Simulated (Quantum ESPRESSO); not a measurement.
TaSeS in Quantum ESPRESSO: the effect of Hubbard term

The system is TaSeS.

```
CELL_PARAMETERS angstrom
3.43333 0.00000 0.00000
-1.71666 2.97335 0.00000
0.00000 0.00000 12.79990
ATOMIC_POSITIONS crystal
S 0.33333 0.66667 0.12275
Se 0.66667 0.33333 0.37195
Ta 0.00000 0.00000 0.00530
S 0.33333 0.66667 0.62275
Se 0.66667 0.33333 0.87195
Ta 0.00000 0.00000 0.50530
```

The cell comes from a database or a generator and needn't be the stable form of this composition.

Alike in all runs:

| Property | Result |
| --- | --- |
| Program | Quantum ESPRESSO 7.5 |
| Task | single point |
| Functional | LDA |
| Potentials or basis | GBRV 1.5 LDA |
| Cutoff | 762 eV |
| Density cutoff | 6095 eV |
| k mesh | 4 × 4 × 1 |
| Occupations | gaussian, width 0.05 eV |
| Spin | collinear spin, antiferromagnetic start |
| Starting moments | [0.0, 0.0, 1.0, -0.0, -0.0, -1.0] μB |
| Hubbard projectors | ortho-atomic |
| Double | 2 |
| Start of the occupations | atomic |
| Moments locked | none |
| Magnetic state asked for | afm_doubled |
| Form of the LDA correlation | PZ81 |

Problem. One run gave: pressure 1.9 GPa; largest force 0.26 eV/Å. Which Hubbard term did it use?
A. Ta d U = 4 eV
B. Ta d U = 1 eV
C. Ta d U = 2 eV
D. none
E. Ta d U = 8 eV

Solution. E.

```tsv
Hubbard term	pressure (GPa)	largest force (eV/Å)
none	-6.9	0.65
Ta d U = 1 eV	-6.5	0.63
Ta d U = 2 eV	-6.1	0.61
Ta d U = 4 eV	-4.0	0.84
Ta d U = 8 eV	1.9	0.26
```

Caveats: all runs use coarse meshes.

Wall times with 6 atoms in the input: LDA single point, 2.2 min; LDA+U single point (4 runs), 2.1 to 10 min each. They ran on 2 MPI ranks of Arm Neoverse V1. Launch command of the longest: `OMP_NUM_THREADS=1 mpirun -n 2 pw.x -in pw.in > pw.out`. The times give a sense of scale, and aren't a controlled comparison. The hosts were shared with other jobs, which can slow a run.
